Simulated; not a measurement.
**ThAs: one cell under several functionals**

How much do pressure and electronic structure of ThAs hang on the functional? The cell is held and solved under LDA, PBEsol, r²SCAN. Some runs scale the volume too.

Computed with an electronic-structure code (DFT, scalar-relativistic, functionals as named in each step, unless a step's input says otherwise).

### 1 The structure to begin with

It takes space group Fm-3m (No. 225, cubic). The conventional cell has a = 6.014 Å, b = 6.014 Å, c = 6.014 Å, α = 90.00°, β = 90.00°, γ = 90.00°. Th (site symmetry m-3m) is surrounded by 6 As at 3.01 Å. Around As (site symmetry m-3m) lie 6 Th at 3.01 Å.

As a file:

```
CELL_PARAMETERS angstrom
0.00000 3.00685 3.00685
3.00685 0.00000 3.00685
3.00685 3.00685 0.00000
ATOMIC_POSITIONS crystal
Th 0.50000 0.50000 0.50000
As 0.00000 0.00000 0.00000
```

Atoms are numbered in the order of the input: Th1, As2.

### 2 LDA, LAPW

The input, input.yaml:

```yaml
crystal:
  lattice:
    - [0.0, 3.0068523739, 3.0068523739]
    - [3.0068523739, 0.0, 3.0068523739]
    - [3.0068523739, 3.0068523739, 0.0]
  atoms:
    - { symbol: Th, position: [0.5, 0.5, 0.5] }
    - { symbol: As, position: [0.0, 0.0, 0.0] }
kpoints:
  mp_grid: { grid: [10, 10, 10] }
  band_path:
    path:
      - [0.0, 0.0, 0.0]
      - [0.5, 0.0, 0.5]
      - [0.625, 0.25, 0.625]
      - [0.375, 0.375, 0.75]
      - [0.0, 0.0, 0.0]
      - [0.5, 0.5, 0.5]
      - [0.5, 0.25, 0.75]
      - [0.5, 0.0, 0.5]
    npoints: 5
scf:
  occupations: { method: fermi_dirac, width: 0.08 }
hamiltonian:
  xc: lda
  pseudopotentials: { kind: all_electron, lapw: { basis_error: 0.00025 } }
output:
  forces: true
  stress: true
  eigenvalues: true
```

### 3 LDA, PAW

Changes to input.yaml since step 2:

```diff
@@ -25,3 +25,3 @@
   xc: lda
-  pseudopotentials: { kind: all_electron, lapw: { basis_error: 0.00025 } }
+  pseudopotentials: { kind: paw }
 output:
@@ -30 +30,2 @@
   eigenvalues: true
+  efg: { contact_densities: true }
```

### 4 PBEsol, LAPW

Changes to input.yaml since step 3:

```diff
@@ -24,4 +24,4 @@
 hamiltonian:
-  xc: lda
-  pseudopotentials: { kind: paw }
+  xc: pbesol
+  pseudopotentials: { kind: all_electron, lapw: { basis_error: 0.00025 } }
 output:
@@ -30,2 +30 @@
   eigenvalues: true
-  efg: { contact_densities: true }
```

### 5 PBEsol, PAW

Changes to input.yaml since step 4:

```diff
@@ -25,3 +25,3 @@
   xc: pbesol
-  pseudopotentials: { kind: all_electron, lapw: { basis_error: 0.00025 } }
+  pseudopotentials: { kind: paw }
 output:
@@ -30 +30,2 @@
   eigenvalues: true
+  efg: { contact_densities: true }
```

### 6 r²SCAN, LAPW

Changes to input.yaml since step 5:

```diff
@@ -24,4 +24,4 @@
 hamiltonian:
-  xc: pbesol
-  pseudopotentials: { kind: paw }
+  xc: r2scan
+  pseudopotentials: { kind: all_electron, lapw: { basis_error: 0.00025 } }
 output:
@@ -30,2 +30 @@
   eigenvalues: true
-  efg: { contact_densities: true }
```

### 7 r²SCAN, PAW

Changes to input.yaml since step 6:

```diff
@@ -25,3 +25,3 @@
   xc: r2scan
-  pseudopotentials: { kind: all_electron, lapw: { basis_error: 0.00025 } }
+  pseudopotentials: { kind: paw }
 output:
@@ -30 +30,2 @@
   eigenvalues: true
+  efg: { contact_densities: true }
```

### 8 r²SCAN, LAPW, volume × 0.96

The input, input.yaml:

```yaml
crystal:
  lattice:
    - [0.0, 2.9662142521, 2.9662142521]
    - [2.9662142521, 0.0, 2.9662142521]
    - [2.9662142521, 2.9662142521, 0.0]
  atoms:
    - { symbol: Th, position: [0.5, 0.5, 0.5] }
    - { symbol: As, position: [0.0, 0.0, 0.0] }
kpoints:
  mp_grid: { grid: [10, 10, 10] }
scf:
  occupations: { method: fermi_dirac, width: 0.08 }
hamiltonian:
  xc: r2scan
  pseudopotentials: { kind: all_electron, lapw: { basis_error: 0.00025 } }
output:
  forces: true
  stress: true
  eigenvalues: true
```

### 9 r²SCAN, PAW, volume × 0.96

Changes to input.yaml since step 8:

```diff
@@ -14,3 +14,3 @@
   xc: r2scan
-  pseudopotentials: { kind: all_electron, lapw: { basis_error: 0.00025 } }
+  pseudopotentials: { kind: paw }
 output:
@@ -19 +19,2 @@
   eigenvalues: true
+  efg: { contact_densities: true }
```

(Steps that only read results are left out.)

What does the calculation give? Wanted: pressure, LDA; pressure, PBEsol; pressure, r²SCAN; pressure, r²SCAN, LAPW, volume × 0.96.

**Answer**, as computed:

| quantity | value |
| --- | --- |
| pressure, LDA (LAPW) | -5.11 GPa |
| pressure, PBEsol (LAPW) | -3.41 GPa |
| pressure, r²SCAN (LAPW) | -0.03 GPa |
| pressure, r²SCAN, LAPW, volume × 0.96 | 4.64 GPa |

What this shows: At the same cell the pressure rises in the order LDA (-5.1 GPa) < PBEsol (-3.4 GPa) < r²SCAN (0.0 GPa) (LAPW): the lower it is, the smaller the cell that the functional wants. A straight line through the two r²SCAN volumes puts zero pressure near 27.18 Å³/atom. Over the pairs set side by side here (LDA, PBEsol, r²SCAN, r²SCAN), PAW stays within 0.05 GPa of LAPW. Spin-orbit coupling is left out, though the cell holds Th; in elements this heavy it can shift bands and gaps by tenths of an eV.

Time and hardware: 8 timed runs behind this (inputs of 2 atoms) took 6.3 to 70 s of wall time each (median 21 s), on one thread (processor not recorded). The program was a development build.
